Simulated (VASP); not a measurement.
# MgTe (P6_3/mmc) in VASP: notebook

The runs below take MgTe through band structure, optical spectrum, density of states, with PBE, HSE06+D3, SCAN+D4.

Program: VASP 6.6.1. These are calculated values, not measurements. Logs are shortened: lines on timing, memory, paths and dates and some standing lists are left out, and cuts for length are marked.

## (1) The crystal as given

The structure is hexagonal, space group P6_3/mmc (No. 194). Conventional cell: a = 4.214 Å, b = 4.214 Å, c = 6.862 Å, α = 90.00°, β = 90.00°, γ = 120.00°. Te (site symmetry -6m2) has 6 Mg at 2.98 Å as nearest neighbours. Mg (site symmetry -3m) is surrounded by 6 Te at 2.98 Å.

The cell comes from a database or a generator and needn't be the stable form of this composition.

## (2) Band structure, PBE

Input file run.py:

```python
from ase.calculators.vasp import Vasp
from ase.dft.bandgap import bandgap
from ase.spacegroup import crystal

atoms = crystal(
    ['Te', 'Mg'],
    basis=[[0.6666666667, 0.3333333333, 0.75], [0.0, 0.0, 0.0]],
    spacegroup=194,
    setting=1,
    cellpar=[4.21429422, 4.21429422, 6.86211178, 90.0, 90.0, 120.0],
    primitive_cell=True,
)
calc = Vasp(
    directory='calc',
    xc='pbe',
    pp='PBE',
    setups='recommended',
    prec='Accurate',
    encut=520,
    ediff=1e-06,
    ismear=0,
    sigma=0.05,
    lreal=False,
    lasph=True,
    nelm=60,
    algo='Normal',
    isif=2,
    lwave=False,
    lcharg=True,
    bmix=0.5,
    kpts=[6, 6, 3],
    gamma=True,
)
atoms.calc = calc

print('energy (eV):', atoms.get_potential_energy())
print('free energy (eV):', atoms.get_potential_energy(force_consistent=True))
efermi = calc.get_fermi_level()
print('Fermi level (eV):', efermi)
path = atoms.cell.bandpath(npoints=40, eps=1e-4)
print('path:', path.path)
calc.set(kpts=path.kpts, reciprocal=True, icharg=11, isym=0, lcharg=False)
calc.calculate(atoms)
print('gap on the path (eV):', bandgap(calc, efermi=efermi)[0])
print('direct gap on the path (eV):', bandgap(calc, efermi=efermi, direct=True)[0])
```

Potentials or basis: VASP PAW PBE potentials, release 64 (Te, Mg).

The run is started by

```sh
$ python run.py
```

Log:

```text
energy (eV): -12.60400254
free energy (eV): -12.60400254
Fermi level (eV): 4.76828954
path: GMKGALHA,LM,KH
gap on the path (eV): 0.8203000000000005
direct gap on the path (eV): 1.8505000000000003
```

OUTCAR:

```text
ENCUT = 520.000000
   EDIFF = 1.00e-06
   GGA = PE
   PREC = Accurate
   ICHARG = 11
   ISIF = 2
   ISMEAR = 0
   ISYM = 0
   NELM = 60
   LASPH = .TRUE.
   LREAL = .FALSE.

 ion  position               nearest neighbor table
   1  0.667  0.333  0.750-   3 2.98   4 2.98   3 2.98   4 2.98   3 2.98   4 2.98
   2  0.333  0.667  0.250-   3 2.98   4 2.98   3 2.98   4 2.98   3 2.98   4 2.98
   3  0.000  0.000  0.000-   1 2.98   2 2.98   1 2.98   2 2.98   1 2.98   2 2.98   4 3.43   4 3.43

   4  0.000  0.000  0.500-   1 2.98   2 2.98   1 2.98   2 2.98   1 2.98   2 2.98   3 3.43   3 3.43

IMPORTANT INFORMATION: All symmetrisations will be switched off!
NOSYMM: (Re-)initialisation of all symmetry stuff for point group C_1.

----------------------------------------------------------------------------------------

                                     Primitive cell

  volume of cell :     105.5451

  direct lattice vectors                    reciprocal lattice vectors
     4.214294220  0.000000000  0.000000000     0.237287657  0.136998092  0.000000000
    -2.107147110  3.649685854  0.000000000     0.000000000  0.273996185  0.000000000
     0.000000000  0.000000000  6.862111780     0.000000000  0.000000000  0.145727734

  length of vectors
     4.214294220  4.214294220  6.862111780     0.273996185  0.273996185  0.145727734

  position of ions in fractional coordinates (direct lattice)
     0.666666667  0.333333333  0.750000000
     0.333333333  0.666666667  0.250000000
     0.000000000  0.000000000  0.000000000
     0.000000000  0.000000000  0.500000000

  ion indices of the primitive-cell ions
   primitive index   ion index
                 1           1
                 2           2
                 3           3
                 4           4

----------------------------------------------------------------------------------------

 KPOINTS: KPOINTS created by Atomic Simulation Env

Read explicit list of k-points.

 Found     40 k-points:

 Following reciprocal coordinates:
            Coordinates               Weight
  0.000000  0.000000  0.000000      0.025000
  0.100000  0.000000  0.000000      0.025000
  0.200000  0.000000  0.000000      0.025000
  0.300000  0.000000  0.000000      0.025000
  0.400000  0.000000  0.000000      0.025000
  0.500000  0.000000  0.000000      0.025000
[... 16 lines left out ...]
  0.444444  0.111111  0.500000      0.025000
  0.388889  0.222222  0.500000      0.025000
 [... further k-points ...]
   k-points           NKPTS =     40   k-points in BZ     NKDIM =     40   number of bands    NBANDS=     12
   number of dos      NEDOS =    301   number of ions     NIONS =      4
   total plane-waves  NPLWV =  55296
   dimension x,y,z NGX =    32 NGY =   32 NGZ =   54
   dimension x,y,z NGXF=    64 NGYF=   64 NGZF=  108
   ions per type =               2   2
   NGX,Y,Z   is equivalent  to a cutoff of  12.62, 12.62, 13.08 a.u.
   NGXF,Y,Z  is equivalent  to a cutoff of  25.25, 25.25, 26.16 a.u.
 SYSTEM =  unknown system
   PREC   = accura    normal or accurate (medium, high low for compatibility)
   ISTART =      0    job   : 0-new  1-cont  2-samecut
   ICHARG =     11    charge: 1-file 2-atom 10-const
   ISPIN  =      1    spin polarized calculation?
   LNONCOLLINEAR =      F non collinear calculations
   LSORBIT =      F    spin-orbit coupling
   LASPH  =      T    aspherical Exc in radial PAW
   ENCUT  =  520.0 eV  38.22 Ry    6.18 a.u.   7.84  7.84 12.76*2*pi/ulx,y,z
   NELM   =     60;   NELMIN=  2; NELMDL=  0     # of ELM steps
   EDIFF  = 0.1E-05   stopping-criterion for ELM
   LREAL  =      F    real-space projection
   EDIFFG = 0.1E-04   stopping-criterion for IOM
   NSW    =      0    number of steps for IOM
   IBRION =     -1    ionic relax: 0-MD 1-quasi-New 2-CG
   NFREE  =      0    steps in history (QN), initial steepest desc. (CG)
   ISIF   =      2    stress and relaxation
   ISYM   =      0    0-nonsym 1-usesym 2-fastsym
   POTIM  = 0.5000    time-step for ionic-motion
   TEBEG  =    0.0;   TEEND  =   0.0 temperature during run
   PSTRESS=    0.0 pullay stress
   NELECT =      16.0000    total number of electrons
   NUPDOWN=      -1.0000    fix difference up-down
   EMIN   =  10.00;   EMAX   =-10.00  energy-range for DOS
   EFERMI =   0.00;   METHOD = LEGACY
   ISMEAR =     0;   SIGMA  =   0.05  broadening in eV -4-tet -1-fermi 0-gaus
   EFERMI_NEDOS =   21; number of points for ismear=-14 and -15
   IALGO  =     38    algorithm
   IMIX   =      4    mixing-type and parameters
     AMIX     =   0.40;   BMIX     =  0.50
     AMIX_MAG =   1.60;   BMIX_MAG =  0.50
  volume/ion in A,a.u.               =      26.39       178.06
  Fermi-wavevector in a.u.,A,eV,Ry     =   0.872909  1.649558 10.367224  0.761969
  Thomas-Fermi vector in A             =   1.992225
   LORBIT       =      0    0 simple, 1 ext, 2 COOP (PROOUT), +10 PAW based schemes
   GGA     = PE    functional components
   LHFCALC =     F    Hartree Fock is set to
   AEXX    =    0.0000 exact exchange contribution
   IVDW    =     0    specifies the selected vdW correction
   LEPSILON=     F    determine dielectric tensor
   LRPA    =     F    only Hartree local field effects (RPA)
 non-spin polarized calculation
 Gauss-broadening in eV      SIGMA  =   0.05
  energy-cutoff  :      520.00
  volume of cell :      105.55
 maximum number of plane-waves:      2864
 NGX is ok and might be reduce to    32

 number of electron      16.0000000 magnetization

 Free energy of the ion-electron system (eV)
  ---------------------------------------------------
  ext. energy  EPLUGINS =         0.00000000
  ---------------------------------------------------
  free energy    TOTEN  =       -11.24668647 eV

  energy without entropy =      -11.24668647  energy(sigma->0) =      -11.24668647

 E-fermi :   4.8329     XC(G=0):  -9.0506

 val. band max:        4.5607280259   @ k =   0.0000   0.0000   0.0000
 cond. band min:       5.3809849960   @ k =   0.3333   0.3333   0.0000
 fundamental gap:      0.8202569701
 Fermi energy:         4.8328783650

 k-point     1 :       0.0000    0.0000    0.0000
  band No.  band energies     occupation
      1      -6.9001      2.00000
      2      -5.7744      2.00000
      3      -0.3033      2.00000
      4       3.9889      2.00000
      5       3.9889      2.00000
      6       4.4108      2.00000
      7       4.4108      2.00000
      8       4.5607      2.00000
      9       6.4112      0.00000
     10       7.5242      0.00000
     11       9.6864      0.00000
     12       9.8817      0.00000

 k-point     2 :       0.1000    0.0000    0.0000
  band No.  band energies     occupation
      1      -6.8265      2.00000
      2      -5.7323      2.00000
      3      -0.2003      2.00000
      4       3.2974      2.00000
      5       3.7608      2.00000
      6       3.7948      2.00000
      7       4.4444      2.00000
      8       4.5052      2.00000
      9       7.1318      0.00000
     10       8.0477      0.00000
     11       9.1434      0.00000
     12       9.8842      0.00000

 k-point     3 :       0.2000    0.0000    0.0000
  band No.  band energies     occupation
      1      -6.6159      2.00000
      2      -5.6224      2.00000
      3       0.1044      2.00000
      4       2.0618      2.00000
      5       2.8116      2.00000
      6       3.3626      2.00000
      7       4.2950      2.00000
      8       4.3654      2.00000
      9       7.8091      0.00000
     10       8.1613      0.00000
     11       8.5390      0.00000
     12       9.5021      0.00000
[... 286 lines left out ...]
 k-point    23 :       0.4444    0.1111    0.5000
  band No.  band energies     occupation
      1      -5.5887      2.00000
      2      -5.5887      2.00000
      3       0.0938      2.00000
      4       0.0938      2.00000
      5       2.3748      2.00000
      6       2.3748      2.00000
      7       3.5732      2.00000
      8       3.5732      2.00000
      9       6.9473      0.00000
     10       6.9473      0.00000
     11       8.6299      0.00000
     12       8.6299      0.00000

 k-point    24 :       0.3889    0.2222    0.5000
  band No.  band energies     occupation
      1      -5.5317      2.00000
      2      -5.5317      2.00000
      3       0.3514      2.00000
      4       0.3514      2.00000
      5       1.5094      2.00000
      6       1.5094      2.00000
      7       3.7800      2.00000
      8       3.7800      2.00000
      9       7.4262      0.00000
     10       7.4262      0.00000
     11       8.7533      0.00000
     12       8.7533      0.00000

 [... further k-points ...]

------------------------ aborting loop because EDIFF is reached ----------------------------------------

  FORCE on cell =-STRESS in cart. coord.  units (eV):
  Direction    XX          YY          ZZ          XY          YZ          ZX
  --------------------------------------------------------------------------------------
  -------------------------------------------------------------------------------------
  Total        2.7764097      5.4806708      2.3714649     -1.7220520      0.0000339     -0.0000019
  in kB       42.1459665     83.1967135     35.9988934    -26.1407906      0.0005140     -0.0000282
  external PRESSURE =      53.7805245 kB  Pullay stress =       0.0000000 kB

 VOLUME and BASIS-vectors are now :
 -----------------------------------------------------------------------------
  energy-cutoff  :      520.00
  volume of cell :      105.55
      direct lattice vectors                 reciprocal lattice vectors
     4.214294220  0.000000000  0.000000000     0.237287657  0.136998092  0.000000000
    -2.107147110  3.649685854  0.000000000     0.000000000  0.273996185  0.000000000
     0.000000000  0.000000000  6.862111780     0.000000000  0.000000000  0.145727734

 POSITION                                       TOTAL-FORCE (eV/Angst)
 -----------------------------------------------------------------------------------
      2.10715      1.21656      5.14658        -0.045814     -0.068948      0.000001
     -0.00000      2.43312      1.71553         0.045814      0.068949     -0.000000
      0.00000      0.00000      0.00000         0.000000     -0.000000     -0.000001
      0.00000      0.00000      3.43106        -0.000000     -0.000001     -0.000000
 -----------------------------------------------------------------------------------
    total drift:                                0.000001      0.000002     -0.000001

  FREE ENERGIE OF THE ION-ELECTRON SYSTEM (eV)
  ---------------------------------------------------
  free  energy   TOTEN  =       -11.2466864715 eV

  energy  without entropy=      -11.2466864715  energy(sigma->0) =      -11.24668647
```

INCAR:

```text
BMIX = 0.500000
ENCUT = 520.000000
SIGMA = 0.050000
EDIFF = 1.00e-06
ALGO = Normal
GGA = PE
PREC = Accurate
ICHARG = 11
ISIF = 2
ISMEAR = 0
ISYM = 0
NELM = 60
LASPH = .TRUE.
LCHARG = .FALSE.
LWAVE = .FALSE.
LREAL = .FALSE.
```

Wall time 44 s (1 thread of AMD EPYC 7R13 (Zen 3), shared host); peak memory 0.19 GiB.

Results:

```yaml
Band_gap_along_the_path: 0.82 eV, indirect (least direct gap 1.85 eV)
```

Levels at the corners of the path, in eV from the Fermi level:
```
point  band 4  band 5  band 6  band 7  band 8  band 9  band 10  band 11  band 12
    Γ   -0.78   -0.78   -0.36   -0.36   -0.21    1.64     2.76     4.92     5.11
    M   -3.75   -3.09   -2.11   -2.08   -0.78    2.08     2.19     3.08     4.20
    K   -3.00   -3.00   -2.99   -2.38   -2.38    0.61     5.48     5.88     5.88
    Γ   -0.78   -0.78   -0.36   -0.36   -0.21    1.64     2.76     4.92     5.11
    A   -3.18   -0.56   -0.56   -0.56   -0.56    2.75     2.75     4.78     4.78
    L   -4.76   -1.70   -1.70   -1.55   -1.55    1.89     1.89     3.43     3.43
    H   -4.12   -3.80   -3.80   -0.91   -0.91    3.15     3.15     3.23     3.23
    A   -3.18   -0.56   -0.56   -0.56   -0.56    2.75     2.75     4.78     4.78
    L   -4.76   -1.70   -1.70   -1.55   -1.55    1.89     1.89     3.43     3.43
    M   -3.75   -3.09   -2.11   -2.08   -0.78    2.08     2.19     3.08     4.20
    K   -3.00   -3.00   -2.99   -2.38   -2.38    0.61     5.48     5.88     5.88
    H   -4.12   -3.80   -3.80   -0.91   -0.91    3.15     3.15     3.23     3.23
```

Caveat: the log is that of the step along the path at fixed density, whose energy, stress, charges and moments have no meaning; spin-orbit coupling is left out, which moves the levels of the heavy elements.

[end of part 1 of 3]
